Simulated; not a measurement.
# Na2Au

Computed with an electronic-structure code (plane waves, PAW, 500 eV cutoff): r²SCAN, scalar-relativistic, no spin polarisation, Γ-centred 6×6×6 mesh, 0.05 eV Gaussian smearing. The datasets are the program's generated set soft_2.

```
CELL_PARAMETERS angstrom
-3.67631 3.67631 2.77524
3.67631 -3.67631 2.77524
3.67631 3.67631 -2.77524
ATOMIC_POSITIONS crystal
Na 0.17468 0.67468 0.84935
Na 0.67468 0.82532 0.50000
Na 0.82532 0.32532 0.15065
Na 0.32532 0.17468 0.50000
Au 0.75000 0.75000 0.00000
Au 0.25000 0.25000 0.00000
```

The chain of runs began from a cell as deposited in COD, expanded in volume.

The run above is the reference. The same cell was run again with other input settings; several of them aren't fit for production, so the rows show the settings' effect and aren't properties of the material.

| keys changed | outcome | ΔE (meV/atom) | P (GPa) | gap on the mesh (eV) | cell moment (μB) | largest force component (eV/Å) | SCF iterations | rough core-seconds | new warnings |
| --- | --- | --- | --- | --- | --- | --- | --- | --- | --- |
| none (reference) | converged | 0.0 | 0.0 | metal | – | 0.009 | – | – | – |
| kpoints.mp_grid.grid: [6, 6, 6] → [4, 4, 4] | converged | -12.3 | -0.2 | metal | – | 0.035 | 8 | 11 | – |
| hamiltonian.dispersion: "d3bj" | converged | – | -0.9 | metal | – | 0.010 | 9 | 30 | dispersion damping borrowed |
| hamiltonian.hubbard: {"sites": [{"species": "Au", "l": "d", "u_eff": 8.0}], "double_counting": "fll"} | converged | – | 0.6 | metal | – | 0.008 | 11 | 26 | filled band counts differ across k points |
| crystal.symmetry: {"detect": false} | converged | 0.0 | 0.0 | metal | – | 0.009 | 9 | 110 | – |
| scf.convergence.dr2_threshold: 1e-11; scf.eigensolver.kind: "davidson" | converged | 0.0 | 0.0 | metal | – | 0.009 | 13 | 30 | – |

These changes also left energy (to 0.1 meV/atom), pressure, gap, moment and forces as in the reference: accuracy: "low" | scf.convergence.dr2_threshold: 1e-05; scf.mixing.algorithm: "msr1"; scf.mixing.beta: 0.3; scf.mixing.ndim: 4; scf.lower_state_search: "light".

ΔE is the energy with the smearing extrapolated to zero. It is left out where the change alters the Hamiltonian or the spin treatment. The varied runs start from atomic densities (corrected by the program's trained start where that serves), with the default search for lower states unless a row changes it.

What happens with these changes: basis.ecutwfc: 500 → "550 eV"?

outcome converged, ΔE (meV/atom) -0.3, P (GPa) 0.0, gap on the mesh (eV) metal, largest force component (eV/Å) 0.009, SCF iterations 9, rough core-seconds 30.

What happens with these changes: scf.occupations.width: 0.05 → null; scf.occupations.method: "gaussian" → "tetrahedron"; hamiltonian.pseudopotentials: {"kind": "nc", "accuracy": "standard"}?

outcome converged, P (GPa) -0.2, gap on the mesh (eV) metal, largest force component (eV/Å) 0.004, SCF iterations 11, rough core-seconds 30, new warnings band table not solved further; cutoff below recommended; pbe made norm conserving files; tetrahedron derivatives may miss energy slope.

Other pseudopotential files need their own cutoff; where it is too low, pressure and moments show the cutoff and not the files.

The pair part of a dispersion correction pulls inward (a three-body part mostly pushes out), and in metals and ionic crystals with large ions it often overbinds.

Of the reference: Spin–orbit coupling, which matters for such heavy elements, is left out.

Hardware for the timed runs behind this: 4 threads of Arm Neoverse V2. The hosts were shared, and the program was a development build.
